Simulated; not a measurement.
Here is a calculation.

input.yaml

```yaml
crystal:
  lattice: { a: 4.00214553, b: 4.00214553, c: 6.87854798, alpha: 90.0, beta: 90.0, gamma: 120.0 }
  space_group: 164
  setting: { hermann_mauguin: P-3m1 }
  reduce_to_primitive: true
  atoms:
    - { symbol: Te, position: [0.6666666667, 0.3333333333, 0.76136365] }
    - { symbol: Ti, position: [0.0, 0.0, 0.0] }
    - { symbol: Li, position: [0.0, 0.0, 0.5] }
kpoints:
  mp_grid: { kspacing: 0.25 }
scf:
  occupations: { method: tetrahedron }
hamiltonian:
  xc: revpbe
  dispersion: d3bjatm
  pseudopotentials: { kind: all_electron, datasets: crystal }
output:
  eigenvalues: true
  optics:
    e_range: [0, 14]
    de: 0.1
    sigma: 0.1
    nscf_kmesh: { grid: [8, 8, 4] }
```

Potentials or basis: all-electron PAW datasets made for the crystal.

Launch:

```sh
$ dft run input.yaml --threads 2 --pin off --max-ram 6144MiB --backend cpu --events-out ev --progress --plain --runs-dir out
```

Q: Estimate the band gap on the k mesh.

A: None (metal or under the smearing width).

Dielectric function (mean over the directions given):
```csv
energy (eV),real part,imaginary part
0.30,73.77,36.74
1.00,-1.25,20.46
1.70,7.97,3.31
2.40,15.43,8.86
3.10,7.11,10.09
3.90,0.48,10.73
4.60,0.78,5.87
5.30,1.93,4.71
6.00,2.02,7.76
6.70,-3.02,7.52
7.50,-2.38,5.09
8.20,-2.89,4.85
8.90,-2.63,2.11
9.60,-1.66,1.66
10.30,-1.54,1.93
11.10,-1.15,1.40
11.80,-0.97,1.13
12.50,-0.97,0.95
13.20,-0.93,0.70
14.00,-0.61,0.39
```

Caveat: local fields are left out; the program warned that the printed levels may be off, so bands, gaps and densities of states are rough; independent-particle spectra lack excitons; the intraband (Drude) part of a metal's response may be missing. Spin-orbit coupling is left out, which matters for the levels of Te.

The run behind this (4 atoms in its input) took 3.1 min (wall time) on 2 threads of AMD EPYC (Zen 3), with a peak memory of 0.71 GiB. The host was shared with other jobs. The program was a development build.
